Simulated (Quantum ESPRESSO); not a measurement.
Input of a Quantum ESPRESSO 7.5 run:

Contents of pw.in:

```
&CONTROL
  calculation = 'scf'
  prefix = 'pwscf'
  outdir = './tmp'
  pseudo_dir = './pseudo'
  tprnfor = .true.
  tstress = .true.
  disk_io = 'low'
/
&SYSTEM
  ibrav = 0
  nat = 2
  ntyp = 2
  ecutwfc = 45
  ecutrho = 360
  nbnd = 25
  occupations = 'smearing'
  smearing = 'fd'
  degauss = 0.00367493
  nspin = 2
  starting_magnetization(1) = 0.04
  starting_magnetization(2) = 0.2667
/
&ELECTRONS
  conv_thr = 4d-10
  electron_maxstep = 120
  mixing_beta = 0.3
/
ATOMIC_SPECIES
Rh   102.9055 rh_pbesol_v1.4.uspp.F.UPF
Mn    54.9380 mn_pbesol_v1.5.uspp.F.UPF
CELL_PARAMETERS angstrom
   3.0440000000    0.0000000000    0.0000000000
   0.0000000000    3.0440000000    0.0000000000
   0.0000000000    0.0000000000    3.0440000000
ATOMIC_POSITIONS crystal
Rh     0.5000000000    0.5000000000    0.5000000000
Mn     0.0000000000    0.0000000000    0.0000000000
K_POINTS automatic
9 9 9 0 0 0
```

pp_density.in

```
&INPUTPP
  prefix = 'pwscf'
  outdir = './tmp'
  filplot = 'density.dat'
  plot_num = 0
/
&PLOT
  nfile = 1
  filepp(1) = 'density.dat'
  iflag = 3
  output_format = 6
  fileout = 'density.cube'
/
```

pp_potential.in

```
&INPUTPP
  prefix = 'pwscf'
  outdir = './tmp'
  filplot = 'potential.dat'
  plot_num = 11
/
&PLOT
  nfile = 1
  filepp(1) = 'potential.dat'
  iflag = 3
  output_format = 6
  fileout = 'potential.cube'
/
```

Contents of pp_spin.in:

```
&INPUTPP
  prefix = 'pwscf'
  outdir = './tmp'
  filplot = 'spin.dat'
  plot_num = 6
/
&PLOT
  nfile = 1
  filepp(1) = 'spin.dat'
  iflag = 3
  output_format = 6
  fileout = 'spin.cube'
/
```

Potentials or basis: GBRV 1.5 PBEsol.

Launch:

```sh
$ OMP_NUM_THREADS=1 mpirun -n 2 pw.x -nk 2 -in pw.in > pw.out
$ OMP_NUM_THREADS=1 mpirun -n 1 pp.x -in pp_density.in > pp_density.out
$ OMP_NUM_THREADS=1 mpirun -n 1 pp.x -in pp_potential.in > pp_potential.out
$ OMP_NUM_THREADS=1 mpirun -n 1 pp.x -in pp_spin.in > pp_spin.out
```

Problem. What does it give for the band gap on the k mesh?

Solution. None (metal or under the smearing width).

Problem. Predict the site moments.

Solution. Rh +0.50; Mn +3.48 μB.

Problem. Predict the absolute moment.

Solution. 4.13 μB per cell.

Run time: the PBEsol single point behind this (2 atoms in its input) took 44 s of wall time on 2 MPI ranks of Intel Xeon at 2.5 GHz (Skylake/Cascade Lake). The host was shared, so the time is rough.
